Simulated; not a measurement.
# PbS: what changed settings do

The reference input for the program (plane-wave DFT with PAW):

```yaml
crystal:
  lattice:
    - [4.0896976867, 0.0, 0.0]
    - [-2.0448488433, 3.5417820905, 0.0]
    - [0.0, 0.0, 3.788167]
  atoms:
    - { symbol: Pb, position: [0.0, 0.0, 0.0] }
    - { symbol: S, position: [0.66666667, 0.33333333, 0.5] }
basis:
  ecutwfc: 420
kpoints:
  mp_grid: { grid: [6, 6, 4] }
hamiltonian:
  xc: pbe
scf:
  occupations: { method: gaussian, width: 0.1 }
output:
  forces: true
  stress: true
  eigenvalues: true
```

Command:

```bash
dft run input.yaml --threads 1 --pin off --max-ram 1331MiB --backend cpu --events-out ev --progress --plain --runs-dir out
```

The run converges in 6 SCF iterations on 21 irreducible k-points: pressure -0.39 GPa, no gap.

The inputs are trials, many of them unsound on purpose. Their numbers show the effect of the settings and aren't properties of the material. Each trial's input is given as a difference from the reference's; energies are extrapolated to zero smearing where there is one, and pressure is positive in compression. Charged cells sit in a uniform background, and their pressures hang on that convention.

Trial 1:

```diff
 basis:
-  ecutwfc: 420
+  ecutwfc: 30
 hamiltonian:
-  xc: pbe
+  xc: r2scan
 scf:
-  occupations: { method: gaussian, width: 0.1 }
+  occupations: { method: fermi_dirac }
+  max_iter: 66
```

The run converges in 8 SCF iterations on 21 irreducible k-points: pressure -345 GPa (unreliable at so low a cutoff), no gap. It warns that the cutoff lies under the recommended one, 500 eV for these potentials.

Trial 2:

```diff
 basis:
-  ecutwfc: 420
+  ecutwfc: 190
 scf:
-  occupations: { method: gaussian, width: 0.1 }
+  occupations: { method: methfessel_paxton, width: "0.01 Ry" }
+  convergence: { dr2_threshold: "1e-8 eV" }
```

The run converges in 7 SCF iterations on 21 irreducible k-points: energy 4.06 eV per atom above the reference, pressure 1.06 GPa (unreliable at so low a cutoff), no gap. It warns that the cutoff lies under the recommended one, 420 eV for these potentials; that the SCF threshold is loose for the stress.

Trial 3:

```diff
 basis:
-  ecutwfc: 420
+  ecutwfc: "20 Ry"
 hamiltonian:
-  xc: pbe
+  xc: lda
 scf:
-  occupations: { method: gaussian, width: 0.1 }
+  occupations: { method: fermi_dirac, width: "0.005 Ry" }
+  n_extra_bands: 20
+  convergence: { dr2_threshold: "1e-5 eV" }
```

The run converges in 6 SCF iterations on 21 irreducible k-points: pressure -4.76 GPa, no gap. It warns that the cutoff lies under the recommended one, 420 eV for these potentials; that the SCF threshold is loose for the forces; that the SCF threshold is loose for the stress.

Trial 4:

```diff
 basis:
+  ecutrho_ratio: 12
 kpoints:
-  mp_grid: { grid: [6, 6, 4] }
+  mp_grid: { kspacing: 1.2 }
 hamiltonian:
-  xc: pbe
+  xc: pbesol
 scf:
+  n_extra_bands: 20
```

The run converges in 6 SCF iterations on 4 irreducible k-points: pressure -2.43 GPa, gap on the sampled k-points 0.59 eV (the reference is a metal, so it comes from the sampling or the changed settings).

Trial 5:

```diff
+total_charge: 12
 scf:
+  eigensolver: { kind: davidson }
+  max_iter: 73
```

The run converges in 21 SCF iterations on 21 irreducible k-points: pressure -82.07 GPa (with the neutralising background of the charged cell), no gap.

Trial 6 (origin moved):

```diff
 crystal:
   atoms:
-    - { symbol: Pb, position: [0.0, 0.0, 0.0] }
-    - { symbol: S, position: [0.66666667, 0.33333333, 0.5] }
+    - { symbol: Pb, position: [0.173, 0.427, 0.669] }
+    - { symbol: S, position: [0.8396666667, 0.7603333333, 1.169] }
 basis:
-  ecutwfc: 420
+  ecutwfc: "15 Ry"
 kpoints:
-  mp_grid: { grid: [6, 6, 4] }
+  mp_grid: { grid: [3, 3, 2], shift: [0.5, 0.5, 0] }
 hamiltonian:
-  xc: pbe
+  xc: r2scan
 scf:
+  mixing: { beta: 0.44, ndim: 2, q_tf: 1.2 }
+  initial_density: { chi_scale: 0, normalization: atom }
+  max_iter: 77
+magnetization:
+  spin_polarized: true
```

The run converges in 12 SCF iterations on 8 irreducible k-points: pressure 0.41 GPa (unreliable at so low a cutoff), largest force 0.063 eV/Å (unreliable too), gap on the sampled k-points 1.53 eV (the reference is a metal, so it comes from the sampling or the changed settings), cell moment 0.00 μB. It warns that the cutoff lies under the recommended one, 500 eV for these potentials; that no starting moments were given; that the mesh lowers the symmetry.

Trial 7 (volume scaled):

```diff
 crystal:
   lattice:
-    - [4.0896976867, 0.0, 0.0]
-    - [-2.0448488433, 3.5417820905, 0.0]
-    - [0.0, 0.0, 3.788167]
+    - [4.1567538292, 0.0, 0.0]
+    - [-2.0783769146, 3.5998544134, 0.0]
+    - [0.0, 0.0, 3.8502791378]
 kpoints:
-  mp_grid: { grid: [6, 6, 4] }
+  mp_grid: { grid: [4, 4, 2] }
 hamiltonian:
+  dispersion: d3bj
 scf:
-  occupations: { method: gaussian, width: 0.1 }
+  occupations: { method: fixed }
+  algorithm: density_mixing
+  max_iter: 76
```

The run converges in 7 SCF iterations on 8 irreducible k-points: pressure -3.36 GPa, gap on the sampled k-points 0.37 eV (the reference is a metal, so it comes from the sampling or the changed settings).

Trial 8:

```diff
 crystal:
   lattice:
-    - [4.0896976867, 0.0, 0.0]
-    - [-2.044848843331, 3.541782090505, 0.0]
-    - [0.0, 0.0, 3.788167]
+    - [4.089697686711, -2.886732384812e-11, 0.0]
+    - [-2.044848843331, 3.541782090505, 0.0]
+    - [2.044848843381, 3.541782090476, 0.0]
 basis:
-  ecutwfc: 420
+  ecutrho_ratio: 4
 kpoints:
-  mp_grid: { grid: [6, 6, 4] }
+  mp_grid: { grid: [3, 3, 1], shift: [0.53, 0.92, 0.83] }
 scf:
-  occupations: { method: gaussian, width: 0.1 }
+  occupations: { method: methfessel_paxton, width: 0.034 }
+  max_iter: 50
 output:
-  forces: true
+  forces: false
```

The program refuses the input:

```text
Error: invalid value for `crystal.lattice`: the lattice is degenerate (Ω = 0 Å³): its volume is under 1e-10 Å³
```

Next try, with these keys changed back:

```diff
 crystal:
   lattice:
-    - [4.089697686711, -2.886732384812e-11, 0.0]
-    - [-2.0448488433, 3.5417820905, 0.0]
-    - [2.044848843381, 3.541782090476, 0.0]
+    - [4.0896976867, 0.0, 0.0]
+    - [-2.0448488433, 3.5417820905, 0.0]
+    - [0.0, 0.0, 3.788167]
```

The run converges in 6 SCF iterations on 9 irreducible k-points: energy 394 meV per atom above the reference, pressure 2.99 GPa, gap on the sampled k-points 1.52 eV (the reference is a metal, so it comes from the sampling or the changed settings). It warns that the mesh lowers the symmetry.

Wall-clock times with 2 atoms in the input, where recorded: PBE+D3(BJ) single point, 2 s; PBE single point (4 runs), 1.5 to 6.2 s each; PBEsol single point, 2.5 s; r2SCAN single point (2 runs), 1.3 to 4 s each; LDA single point, 3.4 s. They ran on one thread (processor not recorded). Each time covers all that its run computed. The program was a development build.
